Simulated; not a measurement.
Crystal: CuTe.

```
Te Cu
1.0
     3.15500    0.00000    0.00000
     0.00000    4.09200    0.00000
     0.00000    0.00000    6.95600
Te Cu
2 2
Direct
  0.50000 0.50000 0.77870
  0.00000 0.00000 0.22130
  0.50000 0.00000 0.54730
  0.00000 0.50000 0.45270
```

Base run:

- Program: an electronic-structure code
- Functional: LDA
- Potentials or basis: built-in PAW
- Cutoff: 420 eV
- Density cutoff: 1680 eV
- k mesh: 8 × 7 × 4
- Occupations: fermi-dirac, width 0.05 eV
- Spin: no spin polarisation

Its results: band gap on the k mesh none (metal or under the smearing width); pressure -5.0 GPa; largest force 0.519 eV/Å.

Problem. The run is repeated on the same cell with these changes: functional from LDA to r2SCAN; cutoff from 420 eV to 500 eV; density cutoff from 1680 eV to 2000 eV. What comes out?

Solution. Band gap on the k mesh none (metal or under the smearing width); pressure -0.4 GPa; largest force 0.281 eV/Å.

Caveats: the PAW data sets come from PBE, with cores solved anew for the run's functional, which leaves a small shift of forces and pressure.

Not every run made on this cell is shown here.

Wall times with 4 atoms in the input: LDA band structure, 42 s; r2SCAN band structure, 58 s. They ran on 2 threads of Intel Xeon at 2.5 GHz (Skylake/Cascade Lake). Each time covers all that its run computed. The hosts were shared, so the times are rough. The program was a development build.
